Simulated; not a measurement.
A crystal relaxed with r2SCAN in a PAW code has space group Ccc2 (No. 37) and a = 5.805 Å, b = 14.632 Å, c = 4.779 Å.

```csv
atom,site,x,y,z
Li,8d,0.8482,0.0573,0.4040
Si,8d,0.6557,0.1479,0.9060
Xx,8d,0.1691,0.0713,0.5012
Xx,4c,0.2500,0.2500,0.4642
Xx,8d,0.0942,0.3626,0.0704
```

The r2SCAN gap is indirect, 5.95 eV (Y–C₀ (0.89 of the way from Y) to Γ), below the direct gap of 6.06 eV at Γ. With HSE06 the valence top lies at Y–C₀ (0.89 of the way from Y) and the conduction bottom at Γ, 7.13 eV higher; the smallest vertical gap, at Γ, is 7.24 eV. The PBE gap is indirect, 5.40 eV (Y–C₀ (0.90 of the way from Y) to Γ), below the direct gap of 5.50 eV at Γ. Meshes: r2SCAN 6×6×6, HSE06 4×4×4, PBE 6×6×6. r2SCAN's ε∞ is 2.4 along all three axes, to this precision.

**Question.** Which element is Xx?
A. S
B. Se
C. Te
D. O

**Answer.** D. Xx is O: Li2Si2O5 (Ccc2) from a database of computed structures. Around Li lie 4 O at 1.93–2.04 Å; around Si lie 4 O at 1.58–1.66 Å; around O lie 1 Si at 1.58 Å and 3 Li at 1.93–1.94 Å; around O lie 2 Si at 1.62 Å; around O lie 2 Si at 1.65–1.66 Å and 1 Li at 2.04 Å.

No spin polarisation and no zero-point or thermal motion.

Where an edge lies off the special points, it is a point of the mesh or the k point where a search put PBE's edge or least direct gap, reused for the other functionals, whose own edges may lie a little apart.

The meshes of the hybrids are coarse, so their gaps aren't converged to the digits shown.

For a response run the program warns that the ground state's bands aren't all converged, so ε∞ carries an extra error.

Time and hardware: 7 timed runs behind this (inputs of 18 atoms) took 12 s to 2.3 min of wall time each (median 25 s), on one NVIDIA H100 GPU, with 2 threads of AMD EPYC 7R13 (Zen 3). For example: r2SCAN single point, 12 s; PBE band structure, 15 s; r2SCAN relaxation, 20 s; PBE relaxation, 25 s; HSE06 single point, 2 min. Each time covers all that its run computed. The hosts were shared, so the times are rough. The program was a development build.
